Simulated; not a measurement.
The system is YSb.

```
Sb Y
1.0
     0.00000    3.09500    3.09500
     3.09500    0.00000    3.09500
     3.09500    3.09500    0.00000
Sb Y
1 1
Direct
  0.00000 0.00000 0.00000
  0.50000 0.50000 0.50000
```

Base run:

- Program: an electronic-structure code
- Functional: PBEsol
- Potentials or basis: built-in PAW
- Cutoff: 420 eV (not typed: the program's choice for these potentials)
- k mesh: 8 × 8 × 8
- Occupations: fermi-dirac, width 0.05 eV
- Spin: no spin polarisation

Its results: band gap on the k mesh none (metal or under the smearing width); pressure -2.1 GPa.

Q: The run is repeated on the same cell with these changes: functional from PBEsol to RPBE. What comes out?

A: Band gap on the k mesh none (metal or under the smearing width); pressure 2.1 GPa.

RPBE binds less tightly than PBEsol, so the same cell stands under more pressure.

Caveats: spin-orbit coupling is left out, which moves the levels of the heavy elements; the PAW data sets come from PBE, with cores solved anew for the run's functional, which leaves a small shift of forces and pressure.

Wall time of the runs with 2 atoms in the input: PBEsol band structure, 2.3 s; RPBE band structure, 2.4 s. They ran on 2 threads of Arm Neoverse V2. Each time covers all that its run computed. The hosts were shared with other jobs. The program was a development build.
